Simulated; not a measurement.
Deforming NbIr

```xyz
2
Lattice="2.8480 0.0000 0.0000 0.0000 2.8480 0.0000 0.0000 0.0000 3.8630" Properties=species:S:1:pos:R:3 pbc="T T T"
Nb    1.4240    1.4240    1.9315
Ir    0.0000    0.0000    0.0000
```

Atom numbers follow the list: Nb1, Ir2.

The geometry is COD entry 2310164, unchecked; take it as a test cell.

Spin–orbit coupling is left out, though it moves levels of the heavy atoms by tenths of an eV or more.

These are results of an electronic-structure code, DFT, LDA, all-electron PAW with datasets made for the crystal, scalar-relativistic, not measurements.

Numerical set-up: a Γ-centred 14×14×11 k mesh, Fermi–Dirac smearing of 0.08 eV, cutoff 260 eV (chosen by the program for this cell), no spin polarisation.

The unchanged cell is at -6.69 GPa.

In a metal, stresses and small energies carry noise from the k mesh.

x, y and z are the Cartesian axes of the cell as listed; fractional coordinates follow a strain, and an engineering shear is twice the off-diagonal strain component.

Q: With this change (equal xy, yz and zx engineering shear strains of -2 %), what becomes of the energy and stress?

A: Energy change +6 meV/atom; stress change (xx, yy, zz, yz, xz, xy) 0.22, 0.22, 0.43, 2.73, 2.73, 1.08 GPa, compression positive.

With equal xy, yz and zx engineering shear strains of -1 %: energy change +2 meV/atom; stress change (xx, yy, zz, yz, xz, xy) 0.05, 0.05, 0.11, 1.35, 1.35, 0.54 GPa, compression positive.

Q: With this change (equal xy, yz and zx engineering shear strains of +1 %), what becomes of the energy and stress?

A: Energy change +2 meV/atom; stress change (xx, yy, zz, yz, xz, xy) 0.05, 0.05, 0.11, -1.34, -1.34, -0.54 GPa, compression positive.

With equal xy, yz and zx engineering shear strains of +2 %: energy change +6 meV/atom; stress change (xx, yy, zz, yz, xz, xy) 0.21, 0.21, 0.43, -2.68, -2.68, -1.05 GPa, compression positive.

Cost: 5 timed runs behind this (inputs of 2 atoms) needed 21 to 68 s of wall time each (median 64 s), on one thread of AMD EPYC 9R45 (Zen 5) or Intel Xeon 6975P-C (Granite Rapids). Launch command: `dft run input.yaml --threads 1 --pin off --max-ram 3072MiB --backend cpu --events-out ev --progress --plain --runs-dir out`. The hosts were shared, and the program was a development build.
